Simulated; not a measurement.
YGa₂: strain and displacement

```yaml
crystal:
  lattice:
    - [4.21100, 0.00000, 0.00000]
    - [-2.10550, 3.64683, 0.00000]
    - [0.00000, 0.00000, 4.11200]
  atoms:
    - { symbol: Y, position: [0.00000, 0.00000, 0.00000] }
    - { symbol: Ga, position: [0.33333, 0.66667, 0.50000] }
    - { symbol: Ga, position: [0.66667, 0.33333, 0.50000] }
```

Atoms are numbered in the order listed.

The cell comes from COD entry 1523309, which wasn't checked; take it as a given geometry.

Spin polarisation is left out, and whether a magnetic state lies lower isn't shown here.

These are results of DFT, LDA, all-electron LAPW, scalar-relativistic, not measurements.

Settings: a Γ-centred 11×11×10 k mesh, Fermi–Dirac smearing of 0.03 eV, basis error target 1 meV/atom, no spin polarisation.

The unchanged cell is at -5.75 GPa.

In a metal, stresses and small energies carry noise from the k mesh.

x, y and z are the Cartesian axes of the cell as listed; fractional coordinates follow a strain, and an engineering shear is twice the off-diagonal strain component.

One change gave: energy change +4 meV/atom; stress change (xx, yy, zz, yz, xz, xy) 0.12, 0.15, 0.07, -0.98, -0.99, -1.31 GPa, compression positive; change of the force on Ga2 (-0.123, 0.006, -0.004) eV/Å. Which change was it?
A. equal xy, yz and zx engineering shear strains of +1 %
B. equal xy, yz and zx engineering shear strains of -2 %
C. equal xy, yz and zx engineering shear strains of +2 %
D. equal xy, yz and zx engineering shear strains of -1 %

C. For equal xy, yz and zx engineering shear strains of -2 %: energy change +4 meV/atom; stress change (xx, yy, zz, yz, xz, xy) 0.12, 0.15, 0.08, 1.05, 1.05, 1.38 GPa, compression positive; change of the force on Ga2 (0.114, 0.006, -0.003) eV/Å. For equal xy, yz and zx engineering shear strains of -1 %: energy change +1 meV/atom; stress change (xx, yy, zz, yz, xz, xy) 0.03, 0.04, 0.02, 0.51, 0.51, 0.68 GPa, compression positive; change of the force on Ga2 (0.059, 0.002, -0.001) eV/Å. For equal xy, yz and zx engineering shear strains of +1 %: energy change +1 meV/atom; stress change (xx, yy, zz, yz, xz, xy) 0.03, 0.04, 0.02, -0.50, -0.50, -0.66 GPa, compression positive; change of the force on Ga3 (0.061, -0.002, 0.001) eV/Å.

Timing: 5 timed runs behind this (inputs of 3 atoms) needed 1.9 to 3.8 min of wall time each (median 3.5 min), on one thread of Arm Neoverse V2 or Intel Xeon 6975P-C (Granite Rapids). Launch command: `dft run input.yaml --threads 1 --pin off --max-ram 4096MiB --backend cpu --events-out ev --progress --plain --runs-dir out`. The hosts were shared, and the program was a development build.
